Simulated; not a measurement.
# CaAs2Pd2 (I4/mmm): settings compared

Aim: see how the results for CaAs2Pd2 move with the level of theory and the settings. Levels: r2SCAN, r2SCAN+D3(BJ), r2SCAN+D3(BJ)-ATM, r2SCAN+D4. Tasks: relaxation of cell and atoms.

All numbers are computed with an electronic-structure code; they aren't measurements. Logs are shortened: lines on timing, memory, paths and dates and some standing lists are left out, and cuts for length are marked.

## Step 1: Starting point

It takes space group I4/mmm (No. 139, tetragonal). The conventional cell has a = 4.310 Å, b = 4.310 Å, c = 10.227 Å, α = 90.00°, β = 90.00°, γ = 90.00°. Pd (site symmetry -4m2) is surrounded by 4 As at 2.53 Å. As (site symmetry 4mm) has 1 As at 2.46 Å and 4 Pd at 2.53 Å as nearest neighbours. Ca (site symmetry 4/mmm) is surrounded by 8 As at 3.29 Å and 8 Pd at 3.34 Å.

The cell is a database's computed one.

## Step 2: Relaxation of cell and atoms, r2SCAN

The input, input.yaml:

```yaml
crystal:
  lattice:
    - [-2.1548951894, 2.1548951894, 5.1133625126]
    - [2.1548951894, -2.1548951894, 5.1133625126]
    - [2.1548951894, 2.1548951894, -5.1133625126]
  atoms:
    - { symbol: Pd, position: [0.25, 0.75, 0.5] }
    - { symbol: Pd, position: [0.75, 0.25, 0.5] }
    - { symbol: As, position: [0.62025268, 0.62025268, 0.0] }
    - { symbol: As, position: [0.37974732, 0.37974732, 0.0] }
    - { symbol: Ca, position: [0.0, 0.0, 0.0] }
hamiltonian:
  xc: r2scan
  pseudopotentials: { kind: paw }
kpoints:
  mp_grid: { grid: [9, 9, 9] }
scf:
  occupations: { method: fermi_dirac, width: 0.05 }
output:
  forces: true
  stress: true
  eigenvalues: true
relax:
  f_tol: 0.01
  max_steps: 40
  cell: { stress_tol: 0.05 }
```

Potentials or basis: built-in PAW.

Launch:

```console
$ dft run input.yaml --threads 2 --pin off --max-ram 5632MiB --backend cpu --events-out ev --progress --plain --runs-dir out
```

Log:

```text
Warning: RAYON_NUM_THREADS=2 ignored (pool sized by the plan → 2); use --threads N
Engine: dft, aarch64-unknown-linux-gnu
Pseudopotentials: kind: paw
Pseudopotential: Pd, paw, valence charge 18, recommended cutoff 500 eV (meta_gga), Pd.paw
Pseudopotential: As, paw, valence charge 15, recommended cutoff 500 eV (meta_gga), As.paw
Pseudopotential: Ca, paw, valence charge 10, recommended cutoff 500 eV (meta_gga), Ca.paw
Functional definition: r2SCAN
  parameter k0 = 0.174
  parameter k1 = 0.065
  parameter a1 = 4.9479
  exchange = r2scan_x(k0 = k0, k1 = k1, a1 = a1)
  correlation = r2scan_c
Crystal: 5 atoms, lattice volume = 94.977 Å³
Basis set: ecut = 500 eV, 2435 PW (Γ), exchange–correlation on 180×180×180 points (64 copies of the dense FFT grid, shifted against one another)
Bands: 46, of which v1, the nominal top of the filled ones, is band 38 counted from 1 (37 counted from 0)
Symmetry: 16 space group operations
Space group: I4/mmm (ITA 139), of the structure as read, at distance tolerance 4.6e-5 Å
k-points: 75 of 729
Non-local potential: Pd, projectors of the file, l = 0: 2, l = 1: 2, l = 2: 2, l = 3: 1
Non-local potential: As, projectors of the file, l = 0: 2, l = 1: 2, l = 2: 3, l = 3: 1
Non-local potential: Ca, projectors of the file, l = 0: 3, l = 1: 2, l = 2: 2
PAW form: soft (Blöchl's): semilocal exchange-correlation on the pseudo side does not see the compensation charge
PAW frozen core: Pd, regenerated for the run's functional (the file was generated under x = pbe(κ = 0.804, μ = 0.2195149727645171), c = pbe(β = 0.06672455060314922))
PAW frozen core: As, regenerated for the run's functional (the file was generated under x = pbe(κ = 0.804, μ = 0.2195149727645171), c = pbe(β = 0.06672455060314922))
PAW frozen core: Ca, regenerated for the run's functional (the file was generated under x = pbe(κ = 0.804, μ = 0.2195149727645171), c = pbe(β = 0.06672455060314922))
PAW one-centre angular grid: Pd, 590 points (default); XC on 160 Gauss nodes
PAW one-centre angular grid: As, 590 points (default); XC on 160 Gauss nodes
PAW one-centre angular grid: Ca, 302 points (default); XC on 160 Gauss nodes
Initial density: superposition of atomic densities (neutral atoms: chi_scale 0, normalization atom), corrected by the library's trained network
Initial wavefunctions: pseudopotential atomic-orbital guess
Functional: x = r2scan, c = r2scan; τ floored in thin density (d = 2e-4 eV/Å³)
SCF iter   1: F=—  HF=-25526.296137 eV  |F-HF|=—  |Δ(HF+E_count)|=         —  Δρ=1.13e-2  dr2=1.56e-1  dr2_τ=2.16e-2  ethr=1.77e-3  ⟨swp⟩=6.8  Hψ=13927  notcnv=0  defer=25
preconditioner: auto → Kerker (q_TF=auto, 2.629 Å⁻¹)  [metal: Δε(μ)=0.015 eV  Ē_g=11.051 eV  σ=0.050 eV  W_gap=0.08  n_scr=32 (ndim 8)  ℏωp=23.5 eV  f_vac=0.000  D(μ)=2.29/eV (n_scr^D=14)]
SCF iter   2: F=—  HF=-25526.343238 eV  |F-HF|=—  |Δ(HF+E_count)|=   4.71e-2  Δρ=5.43e-3  dr2=3.16e-2  dr2_τ=1.94e-3  ethr=2.05e-4  ⟨swp⟩=2.9  Hψ=5620  notcnv=0  defer=156
SCF iter   3: F=—  HF=-25526.339464 eV  |F-HF|=—  |Δ(HF+E_count)|=   3.77e-3  Δρ=2.28e-3  dr2=1.14e-2  dr2_τ=2.27e-4  ethr=4.15e-5  ⟨swp⟩=2.1  Hψ=3833  notcnv=0  defer=156
SCF iter   4: F=—  HF=-25526.337202 eV  |F-HF|=—  |Δ(HF+E_count)|=   2.26e-3  Δρ=8.36e-4  dr2=1.09e-3  dr2_τ=5.19e-5  ethr=1.50e-5  ⟨swp⟩=2.1  Hψ=4730  notcnv=0  defer=156
[... 39 lines left out ...]
SCF iter   5: F=-25526.338316 eV  HF=-25526.338316 eV  |F-HF|=1.35e-9  |Δ(HF+E_count)|=   3.46e-9  Δρ=1.46e-6  dr2=3.06e-9  dr2_τ=1.44e-10  ethr=8.93e-12  ⟨swp⟩=4.0  Hψ=10876  notcnv=0
SCF 4 converged in 5 iterations: F = -25526.338316 eV  dr2 = 3.06e-9
relax step   4: F+E_penalty+E_count = -25526.33831574 eV  Δ(F+E_penalty+E_count) = +2.947e-6 eV  max|allowed force component| = 2.116e-4 eV/Å  Δτ_max = 0.0009 Å  P = +0.001 GPa  Ω = 94.547 Å³  energy of the carried Pulay correction = +3.002e-4 eV  (5 SCF iters, dr2 threshold 6.79e-9 eV, accepted)
Initial wavefunctions: pseudopotential atomic-orbital guess (no wavefunctions were taken with the density)
iter 1 solved again at ethr=2.03e-7 eV; its pass at ethr=3.10e-3 eV (dr2=1.54e-4 eV) is discarded
SCF iter   1: F=—  HF=-25526.338058 eV  |F-HF|=—  |Δ(HF+E_count)|=         —  Δρ=1.81e-5  dr2=4.43e-8  dr2_τ=2.93e-7  ethr=2.03e-7  ⟨swp⟩=3.0  Hψ=22455  notcnv=0
eigensolver tolerance schedule: the retry pair's looser diagonalisation over-reported the residual by 3475.79 of it (diagonalisation noise at 0.29 of the residual, at the tolerance the schedule requests for it); recorded, not acted on — ethr = c·dr2/N_el stays at c = 1.0e-1
preconditioner: auto → Kerker (q_TF=auto, 2.631 Å⁻¹)  [metal: Δε(μ)=0.018 eV  Ē_g=10.939 eV  σ=0.050 eV  W_gap=0.09  n_scr=32 (ndim 8)  ℏωp=23.5 eV  f_vac=0.000  D(μ)=2.22/eV (n_scr^D=10)]
SCF iter   2: F=—  HF=-25526.338026 eV  |F-HF|=—  |Δ(HF+E_count)|=   3.15e-5  Δρ=9.47e-6  dr2=1.64e-8  dr2_τ=1.34e-8  ethr=5.83e-11  ⟨swp⟩=2.1  Hψ=6331  notcnv=0
SCF iter   3: F=—  HF=-25526.338026 eV  |F-HF|=—  |Δ(HF+E_count)|=   1.96e-8  Δρ=2.40e-6  dr2=3.23e-9  dr2_τ=1.12e-9  ethr=2.16e-11  ⟨swp⟩=2.0  Hψ=4503  notcnv=0
SCF iter   4: F=—  HF=-25526.338026 eV  |F-HF|=—  |Δ(HF+E_count)|=  7.17e-10  Δρ=5.51e-7  dr2=3.26e-10  dr2_τ=2.18e-11  ethr=4.25e-12  ⟨swp⟩=2.0  Hψ=6136  notcnv=0
SCF iter   5: F=-25526.338026 eV  HF=-25526.338026 eV  |F-HF|=1.46e-11  |Δ(HF+E_count)|=  8.37e-11  Δρ=1.87e-7  dr2=4.19e-11  dr2_τ=4.21e-12  ethr=1.00e-12  ⟨swp⟩=3.1  Hψ=12337  notcnv=0
SCF 5 converged in 5 iterations: F = -25526.338026 eV  dr2 = 4.19e-11
relax step   5: F+E_penalty+E_count = -25526.33802609 eV  Δ(F+E_penalty+E_count) = +2.896e-4 eV  max|allowed force component| = 2.205e-4 eV/Å  Δτ_max = 0.0000 Å  P = -0.001 GPa  Ω = 94.547 Å³  stress off target by 1.73e-3 GPa  SCF on the basis re-selected at this cell (its energy is not comparable with the rows above)  (5 SCF iters)
basis re-selected at this cell: Δ(F+E_penalty+E_count) = +2.896e-4 eV, ΔP = -0.002 GPa vs the last step (what re-selecting the basis moved, of the pressure what is left beyond the Pulay correction that the steps carried, after the strain that the cell walked since its last selection, with what the two solves' SCF thresholds leave and, on support functions, any second-order correction that the steps lacked; it is no measure of the basis error at this ecutwfc). This SCF's stress stands 1.73e-3 GPa from its target on what of the cell is left free (relax.cell.stress_tol is 5.00e-2 GPa) and its largest allowed force component is 2.20e-4 eV/Å (relax.f_tol is 1.00e-2 eV/Å): within both
SCF converged after 5 iterations
Free energy (F): -25526.338026 eV
Harris-Foulkes:  -25526.338026 eV  (|F-HF|=1.46e-11)
Internal energy: -25526.320477 eV  (E = F + TS)
E sigma→0 (E₀):  -25526.329251 eV
Entropy (-TS):   -0.017549 eV (-3.510 meV/atom)
Fermi energy:    13.776585 eV
--- Per-component energies (eV) ---
  E_band       = -1031.650102
  E_kinetic    = 1518.619402
  E_local      = -8984.518095  (includes V_loc(G=0)·N_el)
  E_nonlocal   = -838.900635
  E_hartree    = 4185.833339
  E_xc         = -607.385960
  E_vxc        = -831.447958  (∫ρ·V_xc dr)
  E_paw        = -12107.165570  (= ΣΔE_a)
  E_vpaw       = -322.775806  (= ΣTr[D̂ρ^β])
  E_aug_tail   = 0.000206  (compensation charges beyond the density's cutoff)
  E_vtau       = 55.705780  (kinetic-family band-sum trace: ∫τ·v_τ [+ j·A + Jᵃ·Aᵃ] dr)
  E_ewald      = -8688.763511
  E_core_change = -4.039654  (= ΣΔE_core)
  E_smearing   = -0.017549  (= −TS)
  E_closure    = 0.000000  (closes the sum)
  Σ components = -25526.338026   (vs F -25526.338026, Δ=0.00e0)
--- Forces (eV/Å), atoms counted from 1 ---
  atom   1  Pd     0.00000000     0.00000000     0.00000000
  atom   2  Pd     0.00000000    -0.00000000     0.00000000
  atom   3  As     0.00000000     0.00000000     0.00022045
  atom   4  As     0.00000000     0.00000000    -0.00022045
  atom   5  Ca     0.00000000     0.00000000    -0.00000000
  max |Σ_I F_I| component: 2.08e-17 eV/Å
--- Stress (GPa, compression-positive) ---
       -0.001733       0.000000      -0.000000
        0.000000      -0.001733      -0.000000
        0.000000       0.000000       0.001503
  P = ⅓ Tr σ = -0.0007 GPa (-0.007 kbar)
--- Band table (eV; the first three rows and the last of 75) ---
  k-point 0: bands = ["-73.2486", "-73.2385", "-38.2059", "-38.2059", "-38.1922", "-38.1765", "-38.1329", "-38.1329", "-29.2856", "-23.1856", "-23.1208", "-23.1208", "-23.0767", "-23.0767", "-23.0586", "-23.0389", "-23.0357", "-23.0336", "-23.0279", "-9.4221", "-9.4221", "-9.4104", "-0.0339", "2.9156", "6.9260", "8.3923", "8.3923", "9.2726", "9.7153", "10.2196", "10.2196", "11.0512", "11.0518", "11.5063", "12.3929", "12.4354", "12.4354", "14.1514", "14.1514", "14.7885", "15.8062", "17.4371", "17.8673", "18.1333", "18.4552", "18.9551"]
  k-point 1: bands = ["-73.2480", "-73.2391", "-38.2070", "-38.1966", "-38.1912", "-38.1774", "-38.1425", "-38.1320", "-29.2853", "-23.1856", "-23.1210", "-23.1209", "-23.0769", "-23.0768", "-23.0586", "-23.0389", "-23.0355", "-23.0336", "-23.0280", "-9.4272", "-9.4254", "-9.4095", "0.0660", "2.9255", "7.0756", "8.1985", "8.4757", "9.4077", "9.5934", "10.0480", "10.5099", "10.9816", "10.9878", "11.3520", "11.5893", "12.2541", "12.9177", "13.4275", "13.7682", "15.7957", "16.2804", "17.6323", "17.7341", "18.1839", "18.8342", "19.1534"]
  k-point 2: bands = ["-73.2465", "-73.2406", "-38.2096", "-38.1888", "-38.1796", "-38.1729", "-38.1669", "-38.1300", "-29.2844", "-23.1856", "-23.1215", "-23.1211", "-23.0775", "-23.0770", "-23.0586", "-23.0389", "-23.0350", "-23.0334", "-23.0281", "-9.4380", "-9.4336", "-9.4075", "0.3070", "2.9538", "7.3508", "8.0116", "8.6909", "9.3930", "9.5178", "9.7150", "10.7376", "10.8055", "11.0373", "11.0463", "11.1052", "11.7736", "12.6874", "13.0593", "13.3527", "16.7945", "17.1753", "17.3875", "17.9247", "17.9467", "18.8796", "18.9020"]
  k-point 74: bands = ["-73.2483", "-73.2388", "-38.2038", "-38.2037", "-38.1918", "-38.1769", "-38.1352", "-38.1351", "-29.2852", "-23.1855", "-23.1208", "-23.1207", "-23.0770", "-23.0768", "-23.0587", "-23.0405", "-23.0340", "-23.0329", "-23.0287", "-9.4265", "-9.4212", "-9.4154", "0.5189", "1.9605", "7.4163", "8.7283", "8.7598", "9.3598", "9.4143", "9.5188", "9.6012", "10.6972", "11.4258", "11.6452", "11.8120", "12.5633", "13.4695", "14.5575", "15.6008", "16.2400", "16.3597", "16.4017", "17.2408", "17.3182", "17.8541", "17.9971"]
--- Relaxed structure (4 steps of the walk, 4 accepted, 1 SCFs on fresh bases) ---
  F+E_penalty+E_count = -25526.33802609 eV   max|allowed force component| = 2.205e-4 eV/Å   (the final SCF, on the basis selected at the relaxed cell)
  cell:  # Å, volume = 94.5474 Å³
    - [-2.148199435533687, 2.148199435533687, 5.122009543991153]
    - [2.148199435533687, -2.148199435533687, 5.122009543991153]
    - [2.148199435533687, 2.148199435533687, -5.122009543991153]
  atoms:
    - { symbol: Pd, position: [0.24999999999999992, 0.7500000000000001, 0.5000000000000001] }
    - { symbol: Pd, position: [0.7500000000000001, 0.24999999999999992, 0.5000000000000001] }
    - { symbol: As, position: [0.6194817483620854, 0.6194817483620854, -6.609351788197439e-35] }
    - { symbol: As, position: [0.38051825163791453, 0.38051825163791453, -5.195702193387444e-35] }
    - { symbol: Ca, position: [1.060165566018336e-20, 1.0601655660183319e-20, -4.978447070704906e-35] }
```

Run time: 87 s. Hardware: 2 threads of Arm Neoverse V2, shared host; peak memory 0.99 GiB.

Results:

| Item | Value |
| --- | --- |
| Free energy | -25526.3380 eV |
| Relaxed volume | 18.91 Å³/atom |
| Relaxed cell | a = 5.955 Å, b = 5.955 Å, c = 5.955 Å, α = 137.71°, β = 137.71°, γ = 61.35° |
| Space group after relaxing (to 0.05 Å) | I4/mmm (No. 139) |
| Energy gained by relaxing | 0.2 meV/atom |
| Ionic steps | 5 |
| Pressure after relaxing | 0.0 GPa |
| Band gap on the k mesh | none (metal or under the smearing width) |

Step by step:
| step | energy change (eV) | largest force (eV/Å) | volume (Å³) |
| --- | --- | --- | --- |
| 1 | 0.0000 | 0.0572 | 94.98 |
| 2 | -0.0012 | 0.0357 | 94.53 |
| 3 | -0.0013 | 0.0104 | 94.52 |
| 4 | -0.0013 | 0.0002 | 94.55 |
| 5 | -0.0010 | 0.0002 | 94.55 |

Final structure:
```
Pd As Ca
1.0
    -2.14820    2.14820    5.12201
     2.14820   -2.14820    5.12201
     2.14820    2.14820   -5.12201
Pd As Ca
2 2 1
Direct
  0.25000 0.75000 0.50000
  0.75000 0.25000 0.50000
  0.61948 0.61948 0.00000
  0.38052 0.38052 0.00000
  0.00000 0.00000 0.00000
```

Levels at points of the mesh, in eV from the Fermi level:
```csv
k point,band 36,band 37,band 38,band 39,band 40,band 41
"(0.00, 0.00, 0.00)",-1.34,-1.34,0.37,0.37,1.01,2.03
```

Caveat: the plane-wave basis is chosen anew once the cell has moved, so the energies of steps on either side of that aren't comparable; the PAW data sets come from PBE, with cores solved anew for the run's functional, which leaves a small shift of forces and pressure.

## Step 3: Relaxation of cell and atoms, r2SCAN+D3(BJ)

input.yaml, as its differences from that of step 2:

```diff
@@ -14,2 +14,3 @@
   pseudopotentials: { kind: paw }
+  dispersion: d3bj
 kpoints:
```

Potentials or basis: built-in PAW.

Launch:

```console
$ dft run input.yaml --threads 2 --pin off --max-ram 5632MiB --backend cpu --events-out ev --progress --plain --runs-dir out
```

It took 98 s on 2 threads of Arm Neoverse V2, shared host; peak memory 1 GiB.

Results (log left out):

| Property | Result |
| --- | --- |
| Free energy | -25527.5262 eV |
| Relaxed volume | 18.52 Å³/atom |
| Relaxed cell | a = 5.923 Å, b = 5.923 Å, c = 5.923 Å, α = 137.83°, β = 137.83°, γ = 61.16° |
| Space group after relaxing (to 0.05 Å) | I4/mmm (No. 139) |
| Energy gained by relaxing | 3.9 meV/atom |
| Ionic steps | 5 |
| Pressure after relaxing | 0.0 GPa |
| Band gap on the k mesh | none (metal or under the smearing width) |

The path:
| step | energy change (eV) | largest force (eV/Å) | volume (Å³) |
| --- | --- | --- | --- |
| 1 | 0.0000 | 0.0607 | 94.98 |
| 2 | -0.0199 | 0.1191 | 92.22 |
| 3 | -0.0209 | 0.0331 | 92.61 |
| 4 | -0.0210 | 0.0011 | 92.60 |
| 5 | -0.0193 | 0.0012 | 92.60 |

Final structure:
```
CELL_PARAMETERS angstrom
-2.13064 2.13064 5.09928
2.13064 -2.13064 5.09928
2.13064 2.13064 -5.09928
ATOMIC_POSITIONS crystal
Pd 0.25000 0.75000 0.50000
Pd 0.75000 0.25000 0.50000
As 0.61868 0.61868 0.00000
As 0.38132 0.38132 0.00000
Ca 0.00000 0.00000 0.00000
```

Levels at points of the mesh, in eV from the Fermi level:
| k point | band 35 | band 36 | band 37 | band 38 | band 39 | band 40 | band 41 | band 42 |
| --- | --- | --- | --- | --- | --- | --- | --- | --- |
| (0.00, 0.00, 0.00) | -1.39 | -1.37 | -1.37 | 0.35 | 0.35 | 0.96 | 2.11 | 3.68 |

Caveat: the plane-wave basis is chosen anew once the cell has moved, so the energies of steps on either side of that aren't comparable; pairwise dispersion overbinds metals, which lowers pressure and volume; the PAW data sets come from PBE, with cores solved anew for the run's functional, which leaves a small shift of forces and pressure; the dispersion damping was fitted for another functional or another form of the correction.

(Part 1 of 2 ends here.)
